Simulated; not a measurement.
ZrO2:

```
Zr O
1.0
     4.86771    0.00000    0.00000
     0.00000    4.86771    0.00000
     0.00000    0.00000    3.25880
Zr O
2 4
Direct
  0.50000 0.50000 0.50000
  0.00000 0.00000 0.00000
  0.30560 0.69440 0.00000
  0.80560 0.80560 0.50000
  0.19440 0.19440 0.50000
  0.69440 0.30560 0.00000
```

Measurements of this composition are mostly on another form, of space group No. 14.

Base run:

| Property | Result |
| --- | --- |
| Program | unnamed code |
| Functional | PBEsol |
| Potentials or basis | built-in PAW |
| Cutoff | 420 eV |
| Density cutoff | 1680 eV |
| k mesh | 5 × 5 × 6 |
| Occupations | fermi-dirac, width 0.05 eV |
| Spin | no spin polarisation |
| Hubbard terms | Zr d U = 4 eV |

Its results: band gap on the k mesh 4.16 eV, direct; pressure 1.5 GPa; largest force 0.086 eV/Å.

**Question.** After a change of settings the same cell gave: band gap on the k mesh 4.32 eV, direct; pressure 2.7 GPa; largest force 0.090 eV/Å. Which change was it?
A. hubbard terms from Zr d U = 4 eV to Zr d U = 3 eV
B. k mesh from 5 × 5 × 6 to 6 × 6 × 8; hubbard terms from Zr d U = 4 eV to none; hubbard projectors from ortho-atomic (the default) to none
C. hubbard terms from Zr d U = 4 eV to none; hubbard projectors from ortho-atomic (the default) to none
D. hubbard terms from Zr d U = 4 eV to Zr d U = 5 eV

**Answer.** D.

Caveats: odd divisions of the mesh miss points on the zone boundary, where band edges often lie, so the gap on the mesh can be too wide; the PAW data sets come from PBE, with cores solved anew for the run's functional, which leaves a small shift of forces and pressure.

Not every run made on this cell is shown here.

Cost: 8 timed runs behind this (inputs of 6 atoms) took 4.1 to 10 s of wall time each (median 5.5 s), on 1 to 2 threads of Arm Neoverse V2 or Intel Xeon at 2.3 GHz. For example: PBEsol band structure, 10 s on one thread. Launch command of the longest: `dft run input.yaml --threads 1 --pin off --max-ram 3584MiB --backend cpu --events-out ev --progress --plain --runs-dir out`. The hosts were shared, and the program was a development build.
